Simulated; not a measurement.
# Tetragonal deformation path in ZrH

Level of theory: DFT PBE, scalar-relativistic, plane waves, PAW. The runs took a 420 eV cutoff, a Γ-centred 16×16×12 mesh and Gaussian smearing (0.15 eV). No spin polarisation. Energies are free energies at this smearing, counted from the undisturbed cell; pressure is positive in compression.

The undisturbed cell (as given, not relaxed at this level; it stands at 1.1 GPa, and it needn't be the usual structure):

```xyz
4
Lattice="3.2428 0.0000 0.0000 0.0000 3.2428 0.0000 0.0000 0.0000 4.9480" Properties=species:S:1:pos:R:3 pbc="T T T"
Zr    0.0000    1.6214    0.0000
Zr    1.6214    0.0000    2.4740
H     0.0000    0.0000    3.7110
H     0.0000    0.0000    1.2370
```

At fixed volume and fractional coordinates, lengths along (0.000, 0.000, 1.000) are scaled against those across it; ρ is that ratio over its starting value. The cell is metallic on the mesh throughout.

| ρ | ΔE (meV/atom) | pressure (GPa) |
| --- | --- | --- |
| 0.850 | ? | ? |
| 0.920 | 15.4 | 1.5 |
| 1.000 | 0.0 | 1.1 |
| 1.200 | 65.7 | -0.4 |

Question: Give the withheld values.

Answer: ΔE (meV/atom) at ρ = 0.850: 30.3; pressure (GPa) at ρ = 0.850: 1.2.

Time and hardware: 4 of the runs behind this (PBE single point; inputs of 4 atoms) needed 4.7 to 6.3 s of wall time each, on one thread (processor not recorded). Launch command: `dft run input.yaml --threads 1 --pin off --max-ram 1228MiB --backend cpu --events-out ev --progress --plain --runs-dir out`. The program was a development build.
